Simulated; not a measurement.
# One structure, 3 elements: LiF, LiCl, LiBr

Plane-wave DFT with scalar-relativistic PAW potentials, cutoff 500 eV, Γ-centred meshes chosen by cell and gap, Gaussian smearing with energies taken to zero width. Every cell was relaxed (cell and atoms) in a run of its own, within the symmetry of its start. Functional: r2SCAN.

All members share space group Fm-3m and the same sites; only the element on one set of sites changes (F, Cl, Br). Members needn't be the stable form of their composition. Energies over the elements, where given, are against the elements' standard states in the same functional (H₂, N₂, O₂ and halogens uncorrected, Hg as a solid). The first member:

Space group Fm-3m (No. 225). a = 3.990 Å, b = 3.990 Å, c = 3.990 Å, α = 90.00°, β = 90.00°, γ = 90.00°
```tsv
atom	site	symmetry	x	y	z
Li	4a	m-3m	0.0000	0.0000	0.0000
F	4b	m-3m	0.5000	0.0000	0.0000
```

Question: How do size, gap and binding change down the group?

Answer:
```tsv
compound	V (Å³/atom)	a (Å)	gap on mesh (eV)	energy over elements (eV/atom)
LiF	7.94	3.990	10.33	-3.171
LiCl	16.70	5.112	7.29	-2.071
LiBr	20.57	5.480	5.88	-1.736
```

Over the series the volume grows at each step down the group; the gap narrows; binding against the elements weakens. The p levels of the anion rise down the group and lift the valence band, the usual cause of such narrowing. Less electronegative, larger anions gain less from charge transfer and lattice energy, in line with the weaker binding.

Timing: 7 timed runs behind this needed 2.7 to 41 s of wall time each (median 8.6 s), on 1 to 2 threads of various AMD EPYC, Arm Neoverse and Intel Xeon processors (where recorded). Some hosts were shared, and the program was a development build.
